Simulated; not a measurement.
# Step by step: BeCo, atoms shaken at random, then relaxed in the fixed cell

Computed with DFT, LDA, PAW with the program's default frozen-core files, scalar-relativistic.

Command: `dft run input.yaml --threads 1 --pin off --max-ram 3072MiB --backend cpu --events-out ev --progress --plain --runs-dir out` The run took about 97 s on 1 thread of a shared machine.

```yaml
crystal:
  lattice:
    - [2.606, 0.0, 0.0]
    - [0.0, 2.606, 0.0]
    - [0.0, 0.0, 2.606]
  atoms:
    - { symbol: Be, position: [0.03993466, 0.01611988, 0.03557321] }
    - { symbol: Co, position: [0.49764897, 0.49121432, 0.49132356], spin: 2.0 }
magnetization:
  spin_polarized: true
kpoints:
  mp_grid: { grid: [9, 9, 9] }
scf:
  occupations: { method: fermi_dirac, width: 0.05 }
hamiltonian:
  xc: lda
  pseudopotentials: { kind: paw }
output:
  forces: true
  stress: true
  efg: { contact_densities: true }
relax:
  f_tol: 0.01
  max_steps: 80
```

The run is spin-polarised from parallel moments and ends with 0.35 μB in the cell; other orders may lie lower.

The cell comes from COD entry 9008806, which wasn't checked; take it as a given geometry. The listed cell was then made from it by scaling, straining or moving an atom.

The cutoff is 420 eV; energies and pressures of the walk include the program's estimate of the Pulay term. The PAW files were made with PBE; their cores are remade for this functional.

Each frame lists Cartesian positions (Å) and forces (eV/Å). Free energies count from the first step, -5151.5580 eV.

The walk took 4 evaluations in all; steps that aren't listed are left out.

Step 1: E = 0.0 meV

```
Be    0.1041    0.0420    0.0927    -0.782  -0.472  -0.815
Co    1.2969    1.2801    1.2804     0.782   0.472   0.815
```

Step 2: E = -49.8 meV

```
Be    0.0888    0.0333    0.0766    -0.554  -0.335  -0.578
Co    1.3122    1.2888    1.2965     0.554   0.335   0.578
```

(1) How does the relaxation end?

Answers

(1) It converges, with a = 2.606 Å, b = 2.606 Å, c = 2.606 Å, α = 90.00°, β = 90.00°, γ = 90.00° for the cell as listed; within 0.05 Å it has space group Pm-3m; smaller departures are within what the tolerances leave open. The last solve (at the final positions) gives E = -103.3 meV:
```
Be    0.0493    0.0097    0.0354    -0.004  -0.002  -0.004
Co    1.3517    1.3124    1.3377     0.004   0.002   0.004
```
